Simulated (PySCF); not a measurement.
# BeSe under changes of volume

One of the cells (16.290 Å³/atom); the others are scaled copies at fixed shape and fractional positions:

```
CELL_PARAMETERS angstrom
0.00000 2.53500 2.53500
2.53500 0.00000 2.53500
2.53500 2.53500 0.00000
ATOMIC_POSITIONS crystal
Se 0.75000 0.75000 0.75000
Be 0.00000 0.00000 0.00000
```

- Program: PySCF 2.14.0
- Functional: revPBE
- Potentials or basis: DZVP-MOLOPT-SR/GTH-PBE (potentials made for PBE)
- k mesh: 2 × 2 × 2
- Occupations: fermi-dirac, width 0.05 eV
- Spin: no spin polarisation

```csv
volume (Å³/atom),energy over the lowest point (meV/atom),gap on the mesh (eV)
15.313,?,?
15.639,175.35,3.24
15.965,129.96,3.30
16.290,90.17,3.35
16.616,55.52,3.40
16.942,25.57,3.44
17.268,0.00,3.48
```

Problem. What does the run at 15.313 Å³/atom give?

Solution. Energy over the lowest point 226.82 meV/atom; gap on the mesh 3.18 eV.

Worked out: A Birch-Murnaghan fit of order 3 (a polynomial in V^(-2/3)) to the other rows has no minimum within the range. It gives 226.86 meV/atom at 15.313 Å³/atom, against the run's 226.82. A straight line through the other rows of the gap, of slope 2.41 eV per unit of ln V, extrapolates to 3.20 eV, against the run's 3.18.

Energies are extrapolated to zero smearing.

Caveats: all runs use coarse meshes; the potentials were made for another functional, which shifts forces and pressure; the basis of atomic orbitals isn't converged, which shifts pressures, moduli and gaps.

A mesh can miss the band edges. Spin-orbit coupling on Se is left out.

Cost: 7 timed runs behind this (inputs of 2 atoms) needed 1.7 to 2.1 min of wall time each (median 1.8 min), on 4 threads of Arm Neoverse V2. The hosts were shared with other jobs.
